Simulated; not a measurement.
Level of theory: DFT PBE, scalar-relativistic, plane waves, PAW. Settings: cutoff 420 eV, Γ-centred meshes spaced at most about 0.3 Å⁻¹, and about 0.25 Å⁻¹ or finer for metals (2π included), Gaussian smearing. No spin polarisation.

All energies are static (0 K, no zero-point motion).

Compare these two cells of Sc2Al, each relaxed at this level.

A.

```xyz
6
Lattice="4.8987 0.0000 0.0000 -2.4493 4.2424 0.0000 0.0000 0.0000 6.1598" Properties=species:S:1:pos:R:3 pbc="T T T"
Sc    0.0000    0.0000    0.0000
Sc    0.0000    0.0000    3.0799
Sc    0.0000    2.8282    4.6198
Sc    2.4493    1.4141    1.5399
Al    0.0000    2.8282    1.5399
Al    2.4493    1.4141    4.6198
```

B.

```xyz
3
Lattice="-1.5847 1.5847 6.3647 1.5847 -1.5847 6.3647 1.5847 1.5847 -6.3647" Properties=species:S:1:pos:R:3 pbc="T T T"
Sc    0.0000    0.0000    8.3299
Sc    0.0000    0.0000    4.3996
Al    0.0000    0.0000    0.0000
```

Task: Which form is favoured at zero pressure, and by what margin per atom?

Result: A is lower, by 43 meV/atom. A has the Ni2In type, space group P6_3/mmc (No. 194), 21.3 Å³/atom and no gap on its mesh; B has Sc and Al ordered on fcc sites, space group I4/mmm (No. 139), 21.3 Å³/atom and no gap. Counting all near atoms (those within 1.25 times the shortest distance at each site; a slash parts the counts of unlike sites), A has Sc 11/14, Al 11 and B has Sc 12, Al 12. In A, Sc on a site of symmetry -3m has 8 Sc at 3.08–3.22 Å and 6 Al at 3.22 Å; Sc on a site of symmetry -6m2 has 3 Al at 2.83 Å, 2 Al at 3.08 Å and 6 Sc at 3.22 Å; around Al lie 3 Sc at 2.83 Å and 8 Sc at 3.08–3.22 Å. In B, Sc has 4 Al at 2.98 Å and 8 Sc at 3.17–3.31 Å; around Al lie 8 Sc at 2.98 Å and 4 Al at 3.17 Å. Origin: A, reached from a Materials Project cell; B, invented. Shaken at random and relaxed again, A came back. Shaken at random and relaxed again, B came back. Checks on A: no imaginary mode on a 2×2×1 q mesh. Checks on B: no imaginary mode at Γ (other wave vectors untested).
